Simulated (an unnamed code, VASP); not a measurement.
RbCl in VASP and in the unnamed code

The input INCAR:

```
SYSTEM = RbCl
  PREC = Accurate
  ENCUT = 520
  EDIFF = 1E-6
  ISMEAR = 0
  SIGMA = 0.05
  LREAL = .FALSE.
  LASPH = .TRUE.
  NELM = 60
  ALGO = Fast
  ISIF = 2
  LWAVE = .FALSE.
  LCHARG = .FALSE.
  NBANDS = 15
```

The input KPOINTS:

```
regular mesh
0
G
  6 6 6
  0 0 0
```

File POSCAR:

```
RbCl
1.0
    3.8128899812      0.0000000000      0.0000000000
    0.0000000000      3.8128899812      0.0000000000
    0.0000000000      0.0000000000      4.1941789793
Rb Cl
1 1
Direct
    0.0000000000      0.0000000000      0.0000000000
    0.5000000000      0.5000000000      0.5000000000
```

Input for the unnamed code:

```yaml
crystal:
  lattice:
    - [3.8128899812, 0.0, 0.0]
    - [0.0, 3.8128899812, 0.0]
    - [0.0, 0.0, 4.1941789793]
  atoms:
    - { symbol: Rb, position: [0.0, 0.0, 0.0] }
    - { symbol: Cl, position: [0.5, 0.5, 0.5] }
basis:
  ecutwfc: 420
kpoints:
  mp_grid: { grid: [6, 6, 6] }
hamiltonian:
  xc: lda
scf:
  occupations: { method: gaussian, width: 0.05 }
output:
  forces: true
  stress: true
  eigenvalues: true
```

Alike in both runs: task single point; functional LDA; k mesh 6 × 6 × 6; occupations gaussian, width 0.05 eV; no spin polarisation.

```csv
,VASP,unnamed code
version,VASP 6.6.1,unnamed code
potentials or method,"VASP PAW LDA potentials, release 64 (Rb_sv, Cl)","scalar-relativistic, plane waves, PAW"
plane-wave cutoff (eV),520,420
valence electrons in the cell,16,16
```

|  | VASP | unnamed code | unnamed code less VASP |
| --- | --- | --- | --- |
| gap on the k mesh at the Fermi level (eV) | 4.26 | 4.25 | -0.011 |
| least direct gap on the mesh (eV) | 4.36 | 4.35 | -0.011 |
| pressure (GPa) | -2.3 | -2.4 | -0.02 |
| largest component of the traceless stress (GPa) | 2.26 | 2.26 | +0.001 |

A k mesh can miss the band edges. LDA gaps usually lie below the measured ones, often by a third to a half.
